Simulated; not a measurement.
CsSn2Br5 (I4/mcm) from a database of computed structures at its r2SCAN geometry, run at 2 levels of theory. Calculated for a static, non-magnetic cell.

The HSE06 input:
```yaml
crystal:
  lattice:
    - [-4.2877490304, 4.2877490304, 7.8264569055]
    - [4.2877490304, -4.2877490304, 7.8264569055]
    - [4.2877490304, 4.2877490304, -7.8264569055]
  atoms:
    - { symbol: Cs, position: [0.25, 0.25, 0.0] }
    - { symbol: Cs, position: [0.75, 0.75, 0.0] }
    - { symbol: Sn, position: [0.187365199, 0.687365199, 0.874730398] }
    - { symbol: Sn, position: [0.687365199, 0.812634801, 0.5] }
    - { symbol: Sn, position: [0.312634801, 0.187365199, 0.5] }
    - { symbol: Sn, position: [0.812634801, 0.312634801, 0.125269602] }
    - { symbol: Br, position: [0.4674616781, 0.9674616781, 0.1803783676] }
    - { symbol: Br, position: [0.2129166895, 0.7129166895, 0.1803783676] }
    - { symbol: Br, position: [0.5325383219, 0.0325383219, 0.8196216324] }
    - { symbol: Br, position: [0.0325383219, 0.2129166895, 0.5] }
    - { symbol: Br, position: [0.7129166895, 0.5325383219, 0.5] }
    - { symbol: Br, position: [0.9674616781, 0.7870833105, 0.5] }
    - { symbol: Br, position: [0.5, 0.5, 0.0] }
    - { symbol: Br, position: [0.0, 0.0, 0.0] }
    - { symbol: Br, position: [0.7870833105, 0.2870833105, 0.8196216324] }
    - { symbol: Br, position: [0.2870833105, 0.4674616781, 0.5] }
kpoints:
  mp_grid: { grid: [4, 4, 4] }
  band_path:
    path:
      - [0.0, 0.0, 0.0]
      - [0.0, 0.0, 0.5]
      - [0.25, 0.25, 0.25]
      - [0.0, 0.5, 0.0]
      - [0.5, 0.5, -0.5]
      - [0.3250357671, 0.6749642329, -0.3250357671]
      - [-0.3250357671, 0.3250357671, 0.3250357671]
      - [-0.1500715343, 0.1500715343, 0.5]
      - [0.5, 0.5, -0.1500715343]
      - [0.21875, -0.229167, -0.5]
    npoints: 1
hamiltonian:
  xc: hse06
scf:
  occupations: { method: fixed }
  n_extra_bands: 8
output:
  forces: true
  stress: true
  eigenvalues: true
```

Main results, then, where recorded, the levels near the gap in eV from the Fermi energy (columns number the bands from 0), one row a point of the path (Γ, X, P, N, M, S, S₀, R, G, (0.219, -0.229, -1/2)):
```
Crystal: 16 atoms, lattice volume = 575.551 Å³
Symmetry: 16 space group operations
Space group: I4/mcm (ITA 140)
```
```
Basis set: ecut = 420 eV, 11319 PW (Γ)
k-points: 13 of 64
SCF 1 stopped early in 3 iterations: F = -63287.245213 eV  dr2 = 2.18e-4
Exchange kernel: α = 0.2500, screened, ω = 0.2079 Å⁻¹, Wigner–Seitz truncation, v(0) = 1046.9322 eV·Å³, q-mesh 4×4×4
SCF 2 stopped early in 6 iterations: F = -63332.484691 eV  dr2 = 5.98e-6
hybrid outer 1: dexx = +4.208e-2 eV, tail = 3.52e-4 eV
SCF 3 converged in 6 iterations: F = -63332.485323 eV  dr2 = 2.90e-9
hybrid outer 2: dexx = +7.329e-6 eV, tail = 3.23e-7 eV, Δε = 1.51e-3 eV, ΔF = 8.54e-3 eV/Å
SCF 4 converged in 2 iterations: F = -63332.485321 eV  dr2 = 3.31e-9
hybrid outer 3: dexx = +1.142e-8 eV, tail = 7.25e-9 eV, Δε = 5.94e-5 eV, ΔF = 1.86e-4 eV/Å
Free energy (F): -63332.485321 eV
Fermi energy:    2.589377 eV
--- Forces (eV/Å), atoms counted from 1 ---
  atom   1  Cs      0.00000      0.00000      0.00000
  atom   2  Cs      0.00000      0.00000      0.00000
  atom   3  Sn      0.01010      0.01010      0.00000
  atom   4  Sn    -0.01010      0.01010      0.00000
  atom   5  Sn      0.01010    -0.01010      0.00000
  atom   6  Sn    -0.01010    -0.01010      0.00000
  atom   7  Br    -0.00409    -0.00409    -0.05699
  atom   8  Br    -0.00409    -0.00409      0.05699
  atom   9  Br      0.00409      0.00409      0.05699
  atom  10  Br    -0.00409      0.00409      0.05699
  atom  11  Br      0.00409    -0.00409      0.05699
  atom  12  Br      0.00409    -0.00409    -0.05699
  atom  13  Br      0.00000      0.00000      0.00000
  atom  14  Br      0.00000      0.00000      0.00000
  atom  15  Br      0.00409      0.00409    -0.05699
  atom  16  Br    -0.00409      0.00409    -0.05699
--- Stress (GPa, compression-positive) ---
        0.177858       0.000000       0.000000
        0.000000       0.177858       0.000000
        0.000000       0.000000       0.175332
  P = ⅓ Tr σ = 0.1770 GPa (1.770 kbar)
```
```tsv
band_67	band_68	band_69	band_70	band_71	band_72	band_73	band_74
-0.974	-0.923	-0.567	-0.202	-0.202	3.174	3.689	4.508
-0.956	-0.383	-0.331	-0.173	-0.061	3.425	3.438	4.569
-1.011	-0.349	-0.349	-0.116	-0.116	3.431	3.431	4.678
-1.077	-0.650	-0.650	-0.072	-0.072	4.294	4.294	4.425
-0.818	-0.632	-0.453	-0.164	-0.164	3.169	3.527	4.063
-0.973	-0.770	-0.519	-0.105	-0.050	3.909	4.066	4.364
-0.973	-0.770	-0.519	-0.105	-0.050	3.909	4.066	4.364
-0.953	-0.562	-0.318	-0.209	-0.012	3.444	3.764	4.511
-0.953	-0.562	-0.318	-0.209	-0.012	3.444	3.764	4.511
-0.943	-0.669	-0.303	-0.271	0.003	3.434	4.089	4.383
```

With HSE06 the valence top lies at k = (0.219, -0.229, -1/2) and the conduction bottom at M, 3.17 eV higher; the smallest vertical gap, at M, is 3.33 eV. The lowest empty level at Γ lies only 5 meV higher, so the place of the conduction bottom isn't settled.

**Question.** In the first input these blocks are replaced (the band path and keys that only write files left aside):
```yaml
hamiltonian:
  xc: pbe0
```
What comes out?

**Answer.**
```
Basis set: ecut = 420 eV, 11319 PW (Γ)
k-points: 13 of 64
SCF 1 stopped early in 3 iterations: F = -63287.246667 eV  dr2 = 2.09e-4
Exchange kernel: α = 0.2500, full range, Wigner–Seitz truncation, v(0) = 38318.4338 eV·Å³, q-mesh 4×4×4
SCF 2 stopped early in 6 iterations: F = -63326.612535 eV  dr2 = 1.65e-5
hybrid outer 1: dexx = +6.216e-2 eV, tail = 4.18e-4 eV
SCF 3 converged in 6 iterations: F = -63326.613619 eV  dr2 = 1.64e-9
hybrid outer 2: dexx = +1.089e-5 eV, tail = 3.07e-7 eV, Δε = 2.16e-3 eV, ΔF = 1.05e-2 eV/Å
SCF 4 converged in 2 iterations: F = -63326.613618 eV  dr2 = 5.76e-9
hybrid outer 3: dexx = +1.454e-8 eV, tail = 1.22e-8 eV, Δε = 7.98e-5 eV, ΔF = 1.28e-4 eV/Å
Free energy (F): -63326.613618 eV
Fermi energy:    2.230721 eV
--- Forces (eV/Å), atoms counted from 1 ---
  atom   1  Cs      0.00000      0.00000      0.00000
  atom   2  Cs      0.00000      0.00000      0.00000
  atom   3  Sn      0.01287      0.01287      0.00000
  atom   4  Sn    -0.01287      0.01287      0.00000
  atom   5  Sn      0.01287    -0.01287      0.00000
  atom   6  Sn    -0.01287    -0.01287      0.00000
  atom   7  Br    -0.00759    -0.00759    -0.06258
  atom   8  Br    -0.00759    -0.00759      0.06258
  atom   9  Br      0.00759      0.00759      0.06258
  atom  10  Br    -0.00759      0.00759      0.06258
  atom  11  Br      0.00759    -0.00759      0.06258
  atom  12  Br      0.00759    -0.00759    -0.06258
  atom  13  Br      0.00000      0.00000      0.00000
  atom  14  Br      0.00000      0.00000      0.00000
  atom  15  Br      0.00759      0.00759    -0.06258
  atom  16  Br    -0.00759      0.00759    -0.06258
--- Stress (GPa, compression-positive) ---
        0.139741       0.000000       0.000000
        0.000000       0.139741       0.000000
        0.000000       0.000000       0.118620
  P = ⅓ Tr σ = 0.1327 GPa (1.327 kbar)
```
```tsv
band_67	band_68	band_69	band_70	band_71	band_72	band_73	band_74
-0.998	-0.947	-0.588	-0.203	-0.203	3.852	4.379	5.205
-0.980	-0.395	-0.341	-0.174	-0.059	4.107	4.119	5.262
-1.034	-0.360	-0.360	-0.116	-0.116	4.113	4.113	5.375
-1.103	-0.665	-0.665	-0.076	-0.076	4.994	4.994	5.126
-0.839	-0.654	-0.462	-0.165	-0.165	3.847	4.213	4.748
-0.998	-0.791	-0.529	-0.110	-0.052	4.604	4.764	5.056
-0.998	-0.791	-0.529	-0.110	-0.052	4.604	4.764	5.056
-0.977	-0.576	-0.328	-0.212	-0.011	4.126	4.452	5.206
-0.977	-0.576	-0.328	-0.212	-0.011	4.126	4.452	5.206
-0.967	-0.685	-0.312	-0.276	0.003	4.116	4.782	5.076
```
The PBE0 gap is indirect, 3.84 eV (k = (0.219, -0.229, -1/2) to M), below the direct gap of 4.01 eV at M. The lowest empty level at Γ lies only 6 meV higher, so the place of the conduction bottom isn't settled. The mean stress, +0.1 GPa, is small, and the program warns that its thresholds are loose for a hybrid's stress.

Totals of different functionals can't be compared.

Spin-orbit coupling is left out, which matters wherever the heavy atoms make up the band edges.

Wall time of the runs with 16 atoms in the input: PBE band structure, 11 s; PBE relaxation, 17 s; r2SCAN relaxation, 32 s; HSE06 single point, 7.2 min; PBE0 single point, 7.6 min. They ran on one NVIDIA H100 GPU, with 2 threads of AMD EPYC 7R13 (Zen 3). This isn't a like-for-like benchmark. The hosts were shared, so the times are rough. The program was a development build.
